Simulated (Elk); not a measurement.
# Au (Fm-3m) in Elk: settings compared, part 2 of 2

Elk 11.2.3 (patched build).

### 4 Band structure, PBE

Input file elk.in:

```
tasks
  0
  21

xctype
  20

rgkmax
  8.0

gmaxvr
  14.0

lmaxapw
  9

lmaxo
  8

nrmtscf
  1.5

nempty
  8

epspot
  1e-06

epsengy
  1e-05

maxscl
  120

stype
  3

swidth
  0.001837466

tforce
  .true.

plot1d
  10 80
  0.0 0.0 0.0
  0.5 0.0 0.5
  0.5 0.25 0.75
  0.375 0.375 0.75
  0.0 0.0 0.0
  0.5 0.5 0.5
  0.625 0.25 0.625
  0.5 0.25 0.75
  0.5 0.5 0.5
  0.375 0.375 0.75

sppath
  './'

avec
  0.00000000000 3.84559266361 3.84559266361
  3.84559266361 0.00000000000 3.84559266361
  3.84559266361 3.84559266361 0.00000000000

atoms
  1
  'Au.in'
  1
  0.0000000000 0.0000000000 0.0000000000   0.000 0.000 0.000

ngridk
  11 11 11
```

Input file Au.in:

```
 'Au'                                       : spsymb
 'gold'                                     : spname
  -79.0000                                  : spzn
   359048.0562                              : spmass
  0.225018E-06    2.5500    44.0868    700    : rminsp, rmt, rmaxsp, nrmt
  22                                        : nstsp
   1   0   1   2.00000  T                   : nsp, lsp, ksp, occsp, spcore
   2   0   1   2.00000  T
   2   1   1   2.00000  T
   2   1   2   4.00000  T
   3   0   1   2.00000  T
   3   1   1   2.00000  T
   3   1   2   4.00000  T
   3   2   2   4.00000  T
   3   2   3   6.00000  T
   4   0   1   2.00000  T
   4   1   1   2.00000  T
   4   1   2   4.00000  T
   4   2   2   4.00000  T
   4   2   3   6.00000  T
   4   3   3   6.00000  F
   4   3   4   8.00000  F
   5   0   1   2.00000  T
   5   1   1   2.00000  F
   5   1   2   4.00000  F
   5   2   2   4.00000  F
   5   2   3   6.00000  F
   6   0   1   1.00000  F
   1                                        : apword
    0.1500   0  F                           : apwe0, apwdm, apwve
   0                                        : nlx
   7                                        : nlorb
   0   2                                    : lorbl, lorbord
    0.1500   0  F                           : lorbe0, lorbdm, lorbve
    0.1500   1  F
   1   2                                    : lorbl, lorbord
    0.1500   0  F                           : lorbe0, lorbdm, lorbve
    0.1500   1  F
   2   2                                    : lorbl, lorbord
    0.1500   0  F                           : lorbe0, lorbdm, lorbve
    0.1500   1  F
   3   2                                    : lorbl, lorbord
    0.1500   0  F                           : lorbe0, lorbdm, lorbve
    0.1500   1  F
   3   2                                    : lorbl, lorbord
    0.1500   0  F                           : lorbe0, lorbdm, lorbve
   -2.9275   0  T
   1   2                                    : lorbl, lorbord
    0.1500   0  F                           : lorbe0, lorbdm, lorbve
   -2.0422   0  T
   2   2                                    : lorbl, lorbord
    0.1500   0  F                           : lorbe0, lorbdm, lorbve
   -0.2406   0  T
```

Potentials or basis: APW+lo.

Started as:

```console
$ OMP_NUM_THREADS=2 elk
```

INFO.OUT:

```text
┌─────────────────────────┐
│ Elk code version 11.2.3 │
└─────────────────────────┘

All units are atomic (Hartree, Bohr, etc.)

┌─────────────────────────────────────────────────┐
│ Ground-state run starting from atomic densities │
└─────────────────────────────────────────────────┘

Lattice vectors :
   0.000000000       3.845592664       3.845592664
   3.845592664       0.000000000       3.845592664
   3.845592664       3.845592664       0.000000000

Reciprocal lattice vectors :
 -0.8169332866      0.8169332866      0.8169332866
  0.8169332866     -0.8169332866      0.8169332866
  0.8169332866      0.8169332866     -0.8169332866

Unit cell volume      :    113.7417321
Brillouin zone volume :    2.180819730

Muffin-tin inner radius fraction :   0.1000000000E-01

Nuclei treated as point charges

Species : 1 (Au)
 parameters loaded from : Au.in
 name : gold
 nuclear charge    :   -79.00000000
 electronic charge :    79.00000000
 atomic mass :    359048.0562
 muffin-tin radius :    2.550000000
 number of radial points in muffin-tin :   1049
 inner part over the whole radius :   0.9981997354E-02
 number on inner part of muffin-tin    :    759
 approximate nuclear radius :   0.1033733540E-03
 number of mesh points to nuclear radius :    412
 atomic positions (lattice), magnetic fields (Cartesian) :
  1 :   0.00000000  0.00000000  0.00000000    0.00000000  0.00000000  0.00000000

Total number of atoms per unit cell :    1
Total muffin-tin volume :    69.45590118
 ratio of muffin-tin to unit cell volume :   0.6106457139

Spin treatment :
 spin-unpolarised

Number of Bravais lattice symmetries :   48
Number of crystal symmetries         :   48
Crystal has inversion symmetry
Real symmetric eigensolver will be used

k-point grid :     11    11    11
[... 99 lines left out ...]

Energies :
 Fermi                       :     0.18074639415894
 sum of occupied eigenvalues :     -11722.533031864
 electron kinetic            :      21881.776659525
 core electron kinetic       :      21003.788629543
 Coulomb                     :     -40565.056940740
 Coulomb potential           :     -33128.617387770
 nuclear-nuclear             :     -1860.1894887081
 electron-nuclear            :     -44326.475153407
 Madelung                    :     -24000.748246855
 xc potential                :     -475.69230361812
 exchange                    :     -360.34332126672
 correlation                 :     -4.8719131984429
 electron entropic           :    -0.11414496236546E-03
 total energy                :     -19048.495629826
[... 9 lines left out ...]
Charges :
 core                        :    48.00000000
 valence                     :    31.00000000
 interstitial                :    1.543654704
 muffin-tins (core leakage)
  species : 1 (Au)
   atom 1                    :    77.45634530     (  0.4093534497E-03)
 total in muffin-tins        :    77.45634530
 total calculated charge     :    79.00004272
 total charge                :    79.00000000
 error                       :   0.4271973447E-04

RMS change in Kohn-Sham potential (target) :   0.1857244651     (  0.1000000000E-05)
Absolute change in total energy (target)   :   0.2611667065     (  0.1000000000E-04)

[... 14 loops left out; their totals and residuals stand in TOTENERGY.OUT and RMSDVS.OUT ...]

┌──────────────────┐
│ Loop number : 17 │
└──────────────────┘

Energies :
 Fermi                       :     0.36208325340245
 sum of occupied eigenvalues :     -11711.991756800
 electron kinetic            :      21887.919392022
 core electron kinetic       :      21004.143360497
 Coulomb                     :     -40570.289649487
 Coulomb potential           :     -33121.507248536
 nuclear-nuclear             :     -1860.1894887081
 electron-nuclear            :     -44344.305630655
 Madelung                    :     -24009.536025219
 xc potential                :     -478.40390028654
 exchange                    :     -360.67137406689
 correlation                 :     -4.8718939509284
 electron entropic           :    -0.51335654272516E-04
 total energy                :     -19047.913576818
[... 9 lines left out ...]
Charges :
 core                        :    48.00000000
 valence                     :    31.00000000
 interstitial                :    1.383817846
 muffin-tins (core leakage)
  species : 1 (Au)
   atom 1                    :    77.61618215     (  0.3780639420E-03)
 total in muffin-tins        :    77.61618215
 total calculated charge     :    79.00005555
 total charge                :    79.00000000
 error                       :   0.5555046474E-04

RMS change in Kohn-Sham potential (target) :   0.7578373025E-08 (  0.1000000000E-05)
Absolute change in total energy (target)   :   0.2664448402E-05 (  0.1000000000E-04)

Convergence targets achieved

┌──────────────────┐
│ Loop number : 18 │
└──────────────────┘

Energies :
 Fermi                       :     0.36208325266879
 sum of occupied eigenvalues :     -11711.991756822
 electron kinetic            :      21887.919392015
 core electron kinetic       :      21004.143360503
 Coulomb                     :     -40570.289649489
 Coulomb potential           :     -33121.507248538
 nuclear-nuclear             :     -1860.1894887081
 electron-nuclear            :     -44344.305630655
 Madelung                    :     -24009.536025220
 xc potential                :     -478.40390029918
 exchange                    :     -360.67137406695
 correlation                 :     -4.8718939509370
 electron entropic           :    -0.51335654097765E-04
 total energy                :     -19047.913576827
[... 9 lines left out ...]
Charges :
 core                        :    48.00000000
 valence                     :    31.00000000
 interstitial                :    1.383817846
 muffin-tins (core leakage)
  species : 1 (Au)
   atom 1                    :    77.61618215     (  0.3780639409E-03)
 total in muffin-tins        :    77.61618215
 total calculated charge     :    79.00005555
 total charge                :    79.00000000
 error                       :   0.5555046617E-04

┌──────────────────────────────┐
│ Self-consistent loop stopped │
└──────────────────────────────┘

Warning : core states of species 1 leak from the muffin-tin :   0.3780639409E-03

Wrote STATE.OUT

Warning : forces can be off the total's slope at a low rgkmax or by a GGA

Forces :
 species :    1 (Au)
  atom :    1
   Hellmann-Feynman          :     0.00000000    0.00000000    0.00000000
   IBS                       :    -0.00000000    0.00000000   -0.00000000
   total force               :     0.00000000    0.00000000    0.00000000
   total magnitude           :     0.00000000
```

BANDLINES.OUT:

```text
0.000000000      -4.953168360
   0.000000000       3.312960709

  0.8169332866      -4.953168360
  0.8169332866       3.312960709

   1.225399930      -4.953168360
   1.225399930       3.312960709

   1.514229463      -4.953168360
   1.514229463       3.312960709

   2.380718063      -4.953168360
   2.380718063       3.312960709

   3.088203043      -4.953168360
   3.088203043       3.312960709

   3.588470469      -4.953168360
   3.588470469       3.312960709

   3.877300003      -4.953168360
   3.877300003       3.312960709

   4.454959069      -4.953168360
   4.454959069       3.312960709

   4.955226496      -4.953168360
   4.955226496       3.312960709
```

Results:

```
Free energy                          : -518320.1335 eV
Band gap along the path              : none (metal or under the smearing width)
Density of states at the Fermi level : 0.15 states/eV per cell
```

Levels at the corners of the path, in eV from the Fermi level:
```
point  band 12  band 13  band 14  band 15  band 16  band 17  band 18  band 19
    Γ    -4.78    -4.78    -4.78    -3.22    -3.22    14.41    18.50    18.50
    X    -6.88    -2.04    -1.66    -1.66     0.94     5.86    10.01    10.01
    W    -5.25    -5.25    -3.39    -1.65     4.76     6.32     6.32     9.48
    K    -5.95    -3.91    -2.92    -2.11     3.86     4.68     7.49    12.67
    Γ    -4.78    -4.78    -4.78    -3.22    -3.22    14.41    18.50    18.50
    L    -4.81    -4.81    -1.98    -1.98    -1.06     3.12    13.88    17.21
    U    -5.95    -3.91    -2.92    -2.11     3.86     4.68     7.49    12.67
    W    -5.25    -5.25    -3.39    -1.65     4.76     6.32     6.32     9.48
    L    -4.81    -4.81    -1.98    -1.98    -1.06     3.12    13.88    17.21
    K    -5.95    -3.91    -2.92    -2.11     3.86     4.68     7.49    12.67
```

Caveat: spin-orbit coupling is left out, which moves the levels of the heavy elements; some core charge leaks from the spheres.
